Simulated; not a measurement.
Cell and atoms are relaxed with the symmetry kept. Start:

```
Sr C
1.0
     3.53575   -2.20285    0.00186
     3.53575    2.20285    0.00186
    -2.27919    0.00000    7.40756
Sr C
2 4
Direct
  0.82204 0.17796 0.25000
  0.17796 0.82204 0.75000
  0.12977 0.42661 0.05835
  0.57339 0.87023 0.44165
  0.87023 0.57339 0.94165
  0.42661 0.12977 0.55835
```

Theory: DFT r2SCAN, scalar-relativistic, plane waves, PAW.

Cutoff 500 eV; k points 6×6×4 on the computed 6-atom cell (Γ-centred); Gaussian smearing, width 0.02 eV; no spin polarisation.

Task: What does it relax to?

Result: The volume increases by 0.02 Å³/atom to 19.26 Å³/atom, and the energy falls by 0.3 meV/atom. Final structure:
```
Sr C
1.0
     3.52107   -2.22558   -0.00282
     3.52107    2.22558   -0.00282
    -2.27951    0.00000    7.37462
Sr C
2 4
Direct
  0.82054 0.17946 0.25000
  0.17946 0.82054 0.75000
  0.13253 0.42431 0.05620
  0.57569 0.86747 0.44380
  0.86747 0.57569 0.94380
  0.42431 0.13253 0.55620
```

Cost: 1 run of about 2.4 core-minutes, on Arm Neoverse V1 (shared hosts).